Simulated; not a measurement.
## AgAu under changes of volume

One of the cells (17.522 Å³/atom); the others are scaled copies at fixed shape and fractional positions:

```
Au Ag
1.0
     2.93517    0.00000    0.00000
    -1.46758    2.54193    0.00000
     0.00000    0.00000    4.69691
Au Ag
1 1
Direct
  0.66667 0.33333 0.00000
  0.00000 0.00000 0.50000
```

The cell comes from a database or a generator and needn't be the stable form of this composition.

- Program: an electronic-structure code
- Functional: r2SCAN
- Potentials or basis: built-in PAW
- Cutoff: 500 eV (not typed: the program's choice for these potentials)
- k mesh: 10 × 10 × 6
- Occupations: fermi-dirac, width 0.05 eV
- Spin: no spin polarisation

```csv
volume (Å³/atom),energy over the lowest point (meV/atom),pressure (GPa)
16.470,25.52,8.7
16.821,?,?
17.171,2.08,2.3
17.522,0.00,-0.3
17.872,3.30,-2.6
18.223,11.28,-4.6
18.573,23.30,-6.4
```

Task: What does the run at 16.821 Å³/atom give?

Result: Energy over the lowest point 10.30 meV/atom; pressure 5.3 GPa.

Worked out: A Birch-Murnaghan fit of order 3 (a polynomial in V^(-2/3)) to the other rows has its minimum at 17.47 Å³/atom with B0 = V·E''(V) = 124 GPa and B' = 5.8 at fixed shape and positions, which overstates the stiffness. It gives 10.27 meV/atom at 16.821 Å³/atom, against the run's 10.30, and -dE/dV = 5.3 GPa, against 5.3.

Energies are extrapolated to zero smearing.

Caveats: the PAW data sets come from PBE, with cores solved anew for the run's functional, which leaves a small shift of forces and pressure.

Run times: 7 timed runs behind this (r2SCAN single point; inputs of 2 atoms) needed 2.9 to 3.8 s of wall time each (median 3.5 s), on 2 threads of Intel Xeon 6975P-C (Granite Rapids). Launch command: `dft run input.yaml --threads 2 --pin off --max-ram 5632MiB --backend cpu --events-out ev --progress --plain --runs-dir out`. The hosts were shared, and the program was a development build.
